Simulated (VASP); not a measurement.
A calculation with VASP 6.6.1 of Ta2CN (ASE script, structure typed inline):

File run.py:

```python
from ase import Atoms
from ase.calculators.vasp import Vasp
from ase.dft.bandgap import bandgap

atoms = Atoms(
    ['Ta', 'Ta', 'Ta', 'Ta', 'N', 'N', 'C', 'C'],
    cell=[[-2.223616, 2.223616, 4.487628], [2.223616, -2.223616, 4.487628], [2.223616, 2.223616, -4.487628]],
    scaled_positions=[[0.509574, 0.009574, 0.5], [0.990426, 0.490426, 0.5], [0.240426, 0.240426, 0.0], [0.759574, 0.759574, 0.0], [0.25, 0.75, 0.5], [0.5, 0.5, 0.0], [0.75, 0.25, 0.5], [0.0, 0.0, 0.0]],
    pbc=True,
)
calc = Vasp(
    directory='calc',
    xc='rpbe',
    pp='PBE',
    setups='minimal',
    prec='Accurate',
    encut=500,
    ediff=1e-07,
    ismear=0,
    sigma=0.05,
    lreal=False,
    lasph=True,
    nelm=100,
    algo='Normal',
    isif=2,
    lwave=False,
    lcharg=False,
    kpts=[8, 8, 8],
    gamma=True,
    nbands=29,
)
atoms.calc = calc

print('energy (eV):', atoms.get_potential_energy())
print('free energy (eV):', atoms.get_potential_energy(force_consistent=True))
print('forces (eV/A):')
print(atoms.get_forces())
print('stress (eV/A^3, Voigt):', atoms.get_stress())
print('Fermi level (eV):', calc.get_fermi_level())
gap, top, bottom = bandgap(calc)
print('band gap (eV):', gap, 'from (spin, k, band)', top, 'to', bottom)
```

Potentials or basis: VASP PAW PBE potentials, release 64 (Ta, N, C).

Command:

```sh
$ python run.py
```

The cell comes from a database or a generator and needn't be the stable form of this composition.

Task: Write the same calculation in another form: native input, structure from a POSCAR.

Result: As run:

Contents of INCAR:

```
SYSTEM = Ta2CN
PREC = Accurate ; ENCUT = 500
EDIFF = 1E-6 ; ISMEAR = 0
SIGMA = 0.05 ; LREAL = .FALSE.
LASPH = .TRUE. ; NELM = 100
ALGO = Normal ; ISIF = 2
LWAVE = .FALSE. ; LCHARG = .TRUE.
GGA = RP ; LELF = .TRUE.
LVHAR = .TRUE.
```

File KPOINTS:

```
regular mesh
0
G
  8 8 8
  0 0 0
```

POSCAR

```
Ta2CN
1.0
   -2.2236160000      2.2236160000      4.4876280000
    2.2236160000     -2.2236160000      4.4876280000
    2.2236160000      2.2236160000     -4.4876280000
Ta N C
4 2 2
Cartesian
    0.0000000000      2.2236160000      0.0859291009
    0.0000000000      2.2236160000      4.4016988991
    0.0000000000      0.0000000000      2.1578848991
    0.0000000000      0.0000000000      6.8173711009
    2.2236160000      0.0000000000      2.2438140000
    0.0000000000      0.0000000000      4.4876280000
    0.0000000000      2.2236160000      2.2438140000
    0.0000000000      0.0000000000      0.0000000000
```

Potentials or basis: VASP PAW PBE potentials, release 64 (Ta, N, C).

Run with:

```sh
$ cat potpaw_PBE.64/Ta/POTCAR potpaw_PBE.64/N/POTCAR potpaw_PBE.64/C/POTCAR > POTCAR
$ mpirun -np 1 vasp_std > vasp.out
```

Both were run:

|  | ASE script, structure typed inline | native input, structure from a POSCAR |
| --- | --- | --- |
| Pressure | 2.4 GPa | 2.4 GPa |
| Largest force | 0.094 eV/Å | 0.094 eV/Å |
| Band gap on the k mesh | none (metal or under the smearing width) | none (metal or under the smearing width) |

Keys that steer only the numerical path or the files written may differ.

Caveat: the PAW data sets were made with another functional, which shifts forces and pressure a little.

Run times: of two timed runs behind this (RPBE single point; inputs of 8 atoms), the shorter took 63 s of wall time and the longer 74 s, on one MPI rank of Intel Xeon 6975P-C (Granite Rapids). The hosts were shared with other jobs, which can slow a run.
